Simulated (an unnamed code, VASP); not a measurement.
# NiO: VASP beside the unnamed code

```xyz
2
Lattice="0.0000 2.0913 2.0913 2.0913 0.0000 2.0913 2.0913 2.0913 0.0000" Properties=species:S:1:pos:R:3 pbc="T T T"
Ni    0.0000    0.0000    0.0000
O     2.0913    2.0913    2.0913
```

Alike in both runs: task single point; functional PBEsol; k mesh 8 × 8 × 8; occupations gaussian, width 0.05 eV; no spin polarisation; Hubbard terms Ni d U = 4.0 eV.

|  | VASP | unnamed code |
| --- | --- | --- |
| version | VASP 6.6.1 | unnamed code |
| potentials or method | VASP PAW PBE potentials, release 64 (Ni, O) | scalar-relativistic, plane waves, PAW |
| plane-wave cutoff (eV) | 520 | 420 |
| valence electrons in the cell | 16 | 24 |

```tsv
	VASP	unnamed code	unnamed code less VASP
gap on the k mesh at the Fermi level (eV)	none	none	-
pressure (GPa)	-18.3	-12.2	+6.09
```

The programs project onto different local orbitals, so the same U acts differently. A gap of «none» marks a metal or a gap that the smearing closes. The two sets of potentials don't hold the same shells in valence. The unnamed code warned: «filled_band_counts_differ_across_k_points».

Caveats: the PAW data sets were made with another functional, which shifts forces and pressure a little (VASP); the run has no spin polarisation; U without spin polarisation on a metal has little footing. Spin polarisation is off, so any magnetic state and its effect on volume and gap are missing.

Run times:

- unnamed code: 1.8 s of wall time on 2 threads of an Arm Neoverse V1, started by `dft run input.yaml --threads 2 --pin off --max-ram 3072MiB --backend cpu --events-out ev --progress --plain --runs-dir out`.

Each time is that of a single run on a host shared with other jobs, which can slow it. A time includes anything else that the run computed. The unnamed code was a development build.
